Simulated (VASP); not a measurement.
# Ti2O (P-3m1) in VASP: notebook

Runs on Ti2O. Level: PBE. Tasks: single point.

Everything below comes from runs of VASP 6.6.1. Logs are shortened: lines on timing, memory, paths and dates and some standing lists are left out, and cuts for length are marked.

### 1 Starting point

It takes space group P-3m1 (No. 164, trigonal). The conventional cell has a = 2.919 Å, b = 2.919 Å, c = 4.713 Å, α = 90.00°, β = 90.00°, γ = 120.00°. Ti (site symmetry 3m) has 3 O at 2.14 Å as nearest neighbours. O (site symmetry -3m) has 6 Ti at 2.14 Å as nearest neighbours.

### 2 Single point, PBE

INCAR reads:

```
SYSTEM = Ti2O
ADDGRID = .False.
ALGO = Normal
EDIFF = 1E-6
ENCUT = 800
GGA = PE
ISIF = 2
ISMEAR = 0
LASPH = .True.
LCHARG = .False.
LREAL = .False.
LWAVE = .False.
NELM = 100
PREC = Accurate
SIGMA = 0.5
```

KPOINTS reads:

```
k-points
0
Gamma
  8 8 4
  0 0 0
```

POSCAR reads:

```
Ti2O
1.0
    2.9194000000      0.0000000000      0.0000000000
   -1.4597000000      2.5282745638      0.0000000000
    0.0000000000      0.0000000000      4.7130000000
Ti O
2 1
Direct
    0.3333333333      0.6666666667      0.7212600000
    0.6666666667      0.3333333333      0.2787400000
    0.0000000000      0.0000000000      0.0000000000
```

Potentials or basis: VASP PAW PBE potentials, release 64 (Ti_sv, O_h).

On the command line:

```bash
$ cat potpaw_PBE.64/Ti_sv/POTCAR potpaw_PBE.64/O_h/POTCAR > POTCAR
$ mpirun -np 1 vasp_std > vasp.out
```

OUTCAR:

```text
SYSTEM = Ti2O
   EDIFF = 1E-6
   ENCUT = 800
   GGA = PE
   ISIF = 2
   ISMEAR = 0
   LASPH = .True.
   LREAL = .False.
   NELM = 100
   PREC = Accurate

 Found     35 irreducible k-points:

 Following reciprocal coordinates:
            Coordinates               Weight
  0.000000  0.000000  0.000000      1.000000
  0.125000  0.000000  0.000000      6.000000
  0.250000  0.000000  0.000000      6.000000
  0.375000  0.000000  0.000000      6.000000
  0.500000  0.000000  0.000000      3.000000
  0.125000  0.125000  0.000000      6.000000
   k-points           NKPTS =     35   k-points in BZ     NKDIM =     35   number of bands    NBANDS=     19
   number of dos      NEDOS =    301   number of ions     NIONS =      3
   total plane-waves  NPLWV =  37632
   dimension x,y,z NGX =    28 NGY =   28 NGZ =   48
   dimension x,y,z NGXF=    56 NGYF=   56 NGZF=   96
   ions per type =               2   1
   NGX,Y,Z   is equivalent  to a cutoff of  15.94, 15.94, 16.93 a.u.
   NGXF,Y,Z  is equivalent  to a cutoff of  31.89, 31.89, 33.86 a.u.
 SYSTEM =  Ti2O
   PREC   = accura    normal or accurate (medium, high low for compatibility)
   ISTART =      0    job   : 0-new  1-cont  2-samecut
   ICHARG =      2    charge: 1-file 2-atom 10-const
   ISPIN  =      1    spin polarized calculation?
   LNONCOLLINEAR =      F non collinear calculations
   LSORBIT =      F    spin-orbit coupling
   LASPH  =      T    aspherical Exc in radial PAW
   ENCUT  =  800.0 eV  58.80 Ry    7.67 a.u.   6.73  6.73 10.87*2*pi/ulx,y,z
   NELM   =    100;   NELMIN=  2; NELMDL= -5     # of ELM steps
   EDIFF  = 0.1E-05   stopping-criterion for ELM
   LREAL  =      F    real-space projection
   EDIFFG = 0.1E-04   stopping-criterion for IOM
   NSW    =      0    number of steps for IOM
   IBRION =     -1    ionic relax: 0-MD 1-quasi-New 2-CG
   NFREE  =      0    steps in history (QN), initial steepest desc. (CG)
   ISIF   =      2    stress and relaxation
   ISYM   =      2    0-nonsym 1-usesym 2-fastsym
   POTIM  = 0.5000    time-step for ionic-motion
   TEBEG  =    0.0;   TEEND  =   0.0 temperature during run
   PSTRESS=    0.0 pullay stress
   NELECT =      30.0000    total number of electrons
   NUPDOWN=      -1.0000    fix difference up-down
   EMIN   =  10.00;   EMAX   =-10.00  energy-range for DOS
   EFERMI =   0.00;   METHOD = LEGACY
   ISMEAR =     0;   SIGMA  =   0.50  broadening in eV -4-tet -1-fermi 0-gaus
   EFERMI_NEDOS =   21; number of points for ismear=-14 and -15
   IALGO  =     38    algorithm
   IMIX   =      4    mixing-type and parameters
     AMIX     =   0.40;   BMIX     =  1.00
     AMIX_MAG =   1.60;   BMIX_MAG =  1.00
  volume/ion in A,a.u.               =      11.60        78.25
  Fermi-wavevector in a.u.,A,eV,Ry     =   1.558273  2.944709 33.037859  2.428214
  Thomas-Fermi vector in A             =   2.661801
   LORBIT       =      0    0 simple, 1 ext, 2 COOP (PROOUT), +10 PAW based schemes
   GGA     = PE    functional components
   LHFCALC =     F    Hartree Fock is set to
   AEXX    =    0.0000 exact exchange contribution
   IVDW    =     0    specifies the selected vdW correction
   LEPSILON=     F    determine dielectric tensor
   LRPA    =     F    only Hartree local field effects (RPA)
 non-spin polarized calculation
 Gauss-broadening in eV      SIGMA  =   0.50
  energy-cutoff  :      800.00
  volume of cell :       34.79
 maximum number of plane-waves:      1822
 NGX is ok and might be reduce to    28
   NGX = 13   NGY = 13   NGZ = 21

 number of electron      30.0000002 magnetization

 Free energy of the ion-electron system (eV)
  ---------------------------------------------------
  ext. energy  EPLUGINS =         0.00000000
  ---------------------------------------------------
  free energy    TOTEN  =       -25.99087801 eV

  energy without entropy =      -25.84460467  energy(sigma->0) =      -25.91774134

 E-fermi :  10.6784     XC(G=0): -12.5208

 val. band max:       10.6749112846   @ k =   0.3750   0.0000   0.5000
 cond. band min:      10.7100136471   @ k =   0.3750   0.1250   0.5000
 fundamental gap:      0.0351023626
 Fermi energy:        10.6784275796

 k-point     1 :       0.0000    0.0000    0.0000
  band No.  band energies     occupation
      1     -46.4876      2.00000
      2     -46.3069      2.00000
      3     -23.2151      2.00000
      4     -22.4420      2.00000
      5     -22.4420      2.00000
      6     -22.3279      2.00000
      7     -22.3167      2.00000
      8     -22.3167      2.00000
      9     -10.4101      2.00000
     10       3.0685      2.00000
     11       4.9199      2.00000
     12       4.9199      2.00000
     13       6.9194      2.00000
     14      10.2294      1.79589
     15      11.0484      0.29532
     16      11.1216      0.21003
     17      11.1216      0.21003
     18      11.6068      0.00864
     19      11.6068      0.00864

 k-point     2 :       0.1250    0.0000    0.0000
  band No.  band energies     occupation
      1     -46.4696      2.00000
      2     -46.3010      2.00000
      3     -23.1676      2.00000
      4     -22.5430      2.00000
      5     -22.4703      2.00000
      6     -22.4056      2.00000
      7     -22.3241      2.00000
      8     -22.3211      2.00000
      9     -10.3276      2.00000
     10       3.2264      2.00000
     11       4.3157      2.00000
     12       4.8512      2.00000
     13       7.4248      2.00000
     14       9.5935      1.99785
     15      10.8555      0.61644
     16      11.2051      0.13632
     17      11.4865      0.02228
     18      11.6848      0.00442
     19      11.9559      0.00030

 k-point     3 :       0.2500    0.0000    0.0000
  band No.  band energies     occupation
      1     -46.4235      2.00000
      2     -46.2890      2.00000
      3     -23.0466      2.00000
      4     -22.7587      2.00000
      5     -22.5965      2.00000
      6     -22.5335      2.00000
      7     -22.3537      2.00000
      8     -22.3467      2.00000
      9     -10.1407      2.00000
     10       3.3532      2.00000
     11       3.5393      2.00000
     12       4.6687      2.00000
     13       8.0762      2.00000
     14       9.1230      1.99999
     15      10.1928      1.83044
     16      11.4845      0.02262
     17      11.8539      0.00089
     18      12.3585      0.00000
     19      12.4477      0.00000

 k-point     4 :       0.3750    0.0000    0.0000
  band No.  band energies     occupation
      1     -46.3709      2.00000
      2     -46.2831      2.00000
      3     -22.9730      2.00000
      4     -22.9391      2.00000
      5     -22.7152      2.00000
      6     -22.5925      2.00000
      7     -22.4334      2.00000
      8     -22.3728      2.00000
      9      -9.9709      2.00000
     10       2.6700      2.00000
     11       3.7170      2.00000
     12       4.4739      2.00000
     13       8.0065      2.00000
     14       9.2121      1.99997
     15      10.0810      1.90892
     16      11.9230      0.00043
     17      12.0222      0.00014
     18      13.2099      0.00000
     19      13.2217      0.00000

 k-point     5 :       0.5000    0.0000    0.0000
  band No.  band energies     occupation
      1     -46.3440      2.00000
      2     -46.2856      2.00000
      3     -23.0606      2.00000
      4     -22.9433      2.00000
      5     -22.6746      2.00000
      6     -22.6161      2.00000
      7     -22.5052      2.00000
      8     -22.3843      2.00000
      9      -9.9056      2.00000
     10       2.4274      2.00000
     11       3.7557      2.00000
     12       4.3910      2.00000
     13       7.8441      2.00000
     14       9.2688      1.99993
     15      10.1846      1.83748
     16      11.9146      0.00047
     17      12.3487      0.00000
     18      13.6432      0.00000
     19      13.7587      0.00000

 k-point     6 :       0.1250    0.1250    0.0000
  band No.  band energies     occupation
      1     -46.4374      2.00000
      2     -46.2921      2.00000
      3     -23.0826      2.00000
      4     -22.6641      2.00000
      5     -22.6123      2.00000
      6     -22.4616      2.00000
      7     -22.3606      2.00000
      8     -22.3380      2.00000
      9     -10.1938      2.00000
     10       3.4556      2.00000
     11       3.6419      2.00000
     12       4.6817      2.00000
     13       7.9847      2.00000
     14       9.1482      1.99998
     15      10.2895      1.72866
     16      11.4631      0.02647
     17      11.7687      0.00204
     18      12.1159      0.00005
     19      12.3474      0.00000

 [... further k-points ...]

------------------------ aborting loop because EDIFF is reached ----------------------------------------

  FORCE on cell =-STRESS in cart. coord.  units (eV):
  Direction    XX          YY          ZZ          XY          YZ          ZX
  --------------------------------------------------------------------------------------
  -------------------------------------------------------------------------------------
  Total        1.8716288      1.8716288      3.2563148      0.0000000      0.0000000      0.0000000
  in kB       86.2015381     86.2015381    149.9759717      0.0000000      0.0000000      0.0000000
  external PRESSURE =     107.4596826 kB  Pullay stress =       0.0000000 kB

 VOLUME and BASIS-vectors are now :
 -----------------------------------------------------------------------------
  energy-cutoff  :      800.00
  volume of cell :       34.79
      direct lattice vectors                 reciprocal lattice vectors
     2.919400000  0.000000000  0.000000000     0.342536138  0.197763331  0.000000000
    -1.459700000  2.528274564  0.000000000     0.000000000  0.395526662  0.000000000
     0.000000000  0.000000000  4.713000000     0.000000000  0.000000000  0.212179079

 POSITION                                       TOTAL-FORCE (eV/Angst)
 -----------------------------------------------------------------------------------
     -0.00000      1.68552      3.39930        -0.000000     -0.000000      1.151041
      1.45970      0.84276      1.31370        -0.000000      0.000000     -1.151041
      0.00000      0.00000      0.00000         0.000000      0.000000      0.000000
 -----------------------------------------------------------------------------------
    total drift:                                0.000000     -0.000000     -0.000000

  FREE ENERGIE OF THE ION-ELECTRON SYSTEM (eV)
  ---------------------------------------------------
  free  energy   TOTEN  =       -25.9908780067 eV

  energy  without entropy=      -25.8446046691  energy(sigma->0) =      -25.91774134
```

It took 23 s on 1 thread of Intel Xeon Platinum 8559C (Emerald Rapids), shared host; peak memory 0.2 GiB.

These settings aren't checked as converged: the numbers below hold their error.

Results:

| Property | Result |
| --- | --- |
| Free energy | -25.9909 eV |
| Largest force | 1.151 eV/Å |
| Band gap on the k mesh | none (metal or under the smearing width) |

Caveat: the cutoff is under 1.25 times the usual one of these potentials, so pressure, stress and relaxed cells hold a basis-set (Pulay) error; semilocal functionals often make such compounds metallic where correlation or magnetic order opens a gap, which also shifts bond lengths; forces of over 1 eV/Å show positions far from the minimum, so gaps and moduli don't describe the material at rest.

### 3 Single point, PBE

INCAR is that of step 2.

KPOINTS is that of step 2.

POSCAR reads:

```
Ti2O
1.0
    2.9194000000      0.0000000000      0.0000000000
   -1.4597000000      2.5282745638      0.0000000000
    0.0000000000      0.0000000000      4.7130000000
Ti O
2 1
Direct
    0.3122740000      0.6520910000      0.7058380000
    0.6844540000      0.3305170000      0.2873400000
   -0.0178690000     -0.0046390000      0.0063140000
```

Potentials or basis: VASP PAW PBE potentials, release 64 (Ti_sv, O_h).

On the command line:

```bash
$ cat potpaw_PBE.64/Ti_sv/POTCAR potpaw_PBE.64/O_h/POTCAR > POTCAR
$ mpirun -np 1 vasp_std > vasp.out
```

Wall time 91 s (1 thread of Intel Xeon Platinum 8559C (Emerald Rapids), shared host); peak memory 0.29 GiB.

The run converged, but some of its settings lie outside the range that counts as converged, so its numbers aren't taken as properties of the crystal.

Results:

```
Free energy            : -25.7425 eV
Largest force          : 2.890 eV/Å
Band gap on the k mesh : none (metal or under the smearing width)
```

Caveat: the cutoff is under 1.25 times the usual one of these potentials, so pressure, stress and relaxed cells hold a basis-set (Pulay) error; semilocal functionals often make such compounds metallic where correlation or magnetic order opens a gap, which also shifts bond lengths.

### 4 Single point, PBE

Edit INCAR of step 3 so:

```diff
@@ -14,2 +14,2 @@
 PREC = Accurate
-SIGMA = 0.5
+SIGMA = 0.2
```

KPOINTS is that of step 3.

POSCAR reads:

```
Ti2O
1.0
    2.9194000000      0.0000000000      0.0000000000
   -1.4597000000      2.5282745638      0.0000000000
    0.0000000000      0.0000000000      4.7130000000
Ti O
2 1
Direct
    0.3333333333      0.6666666667      0.7212600000
    0.6666666667      0.3333333333      0.2787400000
    0.0000000000      0.0000000000      0.0000000000
```

On the command line:

```bash
$ cat potpaw_PBE.64/Ti_sv/POTCAR potpaw_PBE.64/O_h/POTCAR > POTCAR
$ mpirun -np 1 vasp_std > vasp.out
```

Wall time 24 s (1 thread of Intel Xeon Platinum 8559C (Emerald Rapids), shared host); peak memory 0.2 GiB.

The run converged, but some of its settings lie outside the range that counts as converged, so its numbers aren't taken as properties of the crystal.

Results:

```yaml
Free_energy: -25.9365 eV
Largest_force: 1.077 eV/Å
Band_gap_on_the_k_mesh: none (metal or under the smearing width)
```

Caveat: the cutoff is under 1.25 times the usual one of these potentials, so pressure, stress and relaxed cells hold a basis-set (Pulay) error; semilocal functionals often make such compounds metallic where correlation or magnetic order opens a gap, which also shifts bond lengths; forces of over 1 eV/Å show positions far from the minimum, so gaps and moduli don't describe the material at rest.

### 5 Single point, PBE

INCAR is that of step 4.

KPOINTS is that of step 4.

POSCAR reads:

```
Ti2O
1.0
    2.9194000000      0.0000000000      0.0000000000
   -1.4597000000      2.5282745638      0.0000000000
    0.0000000000      0.0000000000      4.7130000000
Ti O
2 1
Direct
    0.3122740000      0.6520910000      0.7058380000
    0.6844540000      0.3305170000      0.2873400000
   -0.0178690000     -0.0046390000      0.0063140000
```

Potentials or basis: VASP PAW PBE potentials, release 64 (Ti_sv, O_h).

On the command line:

```bash
$ cat potpaw_PBE.64/Ti_sv/POTCAR potpaw_PBE.64/O_h/POTCAR > POTCAR
$ mpirun -np 1 vasp_std > vasp.out
```

OUTCAR:

```text
SYSTEM = Ti2O
   EDIFF = 1E-6
   ENCUT = 800
   GGA = PE
   ISIF = 2
   ISMEAR = 0
   LASPH = .True.
   LREAL = .False.
   NELM = 100
   PREC = Accurate

 Found    132 irreducible k-points:

 Following reciprocal coordinates:
            Coordinates               Weight
  0.000000  0.000000  0.000000      1.000000
  0.125000  0.000000  0.000000      2.000000
  0.000000  0.125000  0.000000      2.000000
 -0.125000  0.125000  0.000000      2.000000
  0.250000  0.000000  0.000000      2.000000
[... 81 lines left out ...]
      5     -22.4626      2.00000
      6     -22.3479      2.00000
[... 109 lines left out ...]
      6     -22.5756      2.00000
[... 11 lines left out ...]
     18      12.2886      0.00000
     19      12.4811      0.00000

 [... further k-points ...]
[... 5 lines left out ...]
  --------------------------------------------------------------------------------------
  -------------------------------------------------------------------------------------
  Total        1.8350369      1.5768770      4.3069270      0.2020400      0.0998283      0.0177814
  in kB       84.5162260     72.6261667    198.3639795      9.3053510      4.5977869      0.8189578
  external PRESSURE =     118.5021241 kB  Pullay stress =       0.0000000 kB

 VOLUME and BASIS-vectors are now :
 -----------------------------------------------------------------------------
  energy-cutoff  :      800.00
  volume of cell :       34.79
      direct lattice vectors                 reciprocal lattice vectors
     2.919400000  0.000000000  0.000000000     0.342536138  0.197763331  0.000000000
    -1.459700000  2.528274564  0.000000000     0.000000000  0.395526662  0.000000000
     0.000000000  0.000000000  4.713000000     0.000000000  0.000000000  0.212179079

 POSITION                                       TOTAL-FORCE (eV/Angst)
 -----------------------------------------------------------------------------------
     -0.04020      1.64867      3.32661         0.170667      0.152422      2.832443
      1.51574      0.83564      1.35423        -0.534695     -0.046393     -2.258115
      1.41430      2.51655      0.02976         0.364028     -0.106029     -0.574328
 -----------------------------------------------------------------------------------
    total drift:                               -0.000545      0.001035      0.000642

  FREE ENERGIE OF THE ION-ELECTRON SYSTEM (eV)
  ---------------------------------------------------
  free  energy   TOTEN  =       -25.6943107373 eV

  energy  without entropy=      -25.6774923497  energy(sigma->0) =      -25.68590154
```

It took 85 s on 1 thread of Intel Xeon Platinum 8559C (Emerald Rapids), shared host; peak memory 0.29 GiB.

These settings aren't checked as converged: the numbers below hold their error.

What came out:

```yaml
Free_energy: -25.6943 eV
Largest_force: 2.842 eV/Å
Band_gap_on_the_k_mesh: none (metal or under the smearing width)
```

Caveat: the cutoff is under 1.25 times the usual one of these potentials, so pressure, stress and relaxed cells hold a basis-set (Pulay) error; semilocal functionals often make such compounds metallic where correlation or magnetic order opens a gap, which also shifts bond lengths.

### 6 Single point, PBE

Edit INCAR of step 5 so:

```diff
@@ -14,2 +14,2 @@
 PREC = Accurate
-SIGMA = 0.2
+SIGMA = 0.01
```

KPOINTS is that of step 5.

POSCAR reads:

```
Ti2O
1.0
    2.9194000000      0.0000000000      0.0000000000
   -1.4597000000      2.5282745638      0.0000000000
    0.0000000000      0.0000000000      4.7130000000
Ti O
2 1
Direct
    0.3333333333      0.6666666667      0.7212600000
    0.6666666667      0.3333333333      0.2787400000
    0.0000000000      0.0000000000      0.0000000000
```

Potentials or basis: VASP PAW PBE potentials, release 64 (Ti_sv, O_h).

On the command line:

```bash
$ cat potpaw_PBE.64/Ti_sv/POTCAR potpaw_PBE.64/O_h/POTCAR > POTCAR
$ mpirun -np 1 vasp_std > vasp.out
```

Run time: 24 s. Hardware: 1 thread of Intel Xeon Platinum 8559C (Emerald Rapids), shared host; peak memory 0.2 GiB.

The run converged, but some of its settings lie outside the range that counts as converged, so its numbers aren't taken as properties of the crystal.

What came out:

```yaml
Free_energy: -25.9252 eV
Largest_force: 1.074 eV/Å
Band_gap_on_the_k_mesh: none (metal or under the smearing width)
```

Caveat: the cutoff is under 1.25 times the usual one of these potentials, so pressure, stress and relaxed cells hold a basis-set (Pulay) error; semilocal functionals often make such compounds metallic where correlation or magnetic order opens a gap, which also shifts bond lengths; forces of over 1 eV/Å show positions far from the minimum, so gaps and moduli don't describe the material at rest.

### 7 For comparison

An earlier run on the cell as given: functional PBE; potentials or basis VASP PAW PBE potentials, release 64 (Ti_sv, O); cutoff 520 eV; k mesh 10 × 10 × 6; occupations fermi-dirac, width 0.05 eV; no spin polarisation.

- Pressure: 12.1 GPa
- Largest force: 1.061 eV/Å
- Band gap on the k mesh: none (metal or under the smearing width)
